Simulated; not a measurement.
**Debugging a calculation of CuO**

The input below was meant for crystalline CuO, with PBEsol, plane waves and PAW.

```yaml
crystal:
  lattice:
    - [2.8795009639, 0.0, 0.0]
    - [0.039072758, 2.8792794796, 0.0]
    - [0.0174953863, 0.0172449008, 5.1763391994]
  atoms:
    - { symbol: Cu, position: [0.5, 0.0, 0.5] }
    - { symbol: Cu, position: [0.0, 0.5, 0.0] }
    - { symbol: O, position: [0.00157603, 0.99832822, 0.2501129] }
    - { symbol: O, position: [0.99842397, 0.00167178, 0.7498871] }
basis:
  ecutwfc: 420
kpoints:
  mp_grid: { grid: [14, 14, 8] }
hamiltonian:
  xc: pbesol
  hubbard: { sites: [{ species: Fe, l: d, u_eff: 4.0 }] }
scf:
  occupations: { method: gaussian, width: 0.1 }
output:
  forces: true
  stress: true
  eigenvalues: true
```

Command:

```bash
dft run input.yaml --threads 1 --pin off --max-ram 2560MiB --backend cpu --events-out ev --progress --plain --runs-dir out
```

The program printed:

```text
Error: inconsistent input (hamiltonian.hubbard.sites[].species, crystal.atoms): hamiltonian.hubbard: Fe is not a species of this cell
```

**Question.** Which fault does the input hold?
A. A relaxation cut at too few steps
B. A cutoff far under the potentials' need
C. An atom listed twice
D. A Hubbard U on a species that isn't in the cell
E. An atom left out of the cell, with fixed occupations

**Answer.** D. The entry names no atom of the cell. The cure is the entry removed.

The change to the input:

```diff
 hamiltonian:
-  hubbard: { sites: [{ species: Fe, l: d, u_eff: 4.0 }] }
```

Result of the mended run: a largest force of 0.013 eV/Å, a pressure of -2.05 GPa.

Time of the mended run: 2.4 min on 1 thread of Intel(R) Xeon(R) Processor @ 2.50GHz (Skylake/Cascade Lake) (shared host), peak memory 0.91 GiB.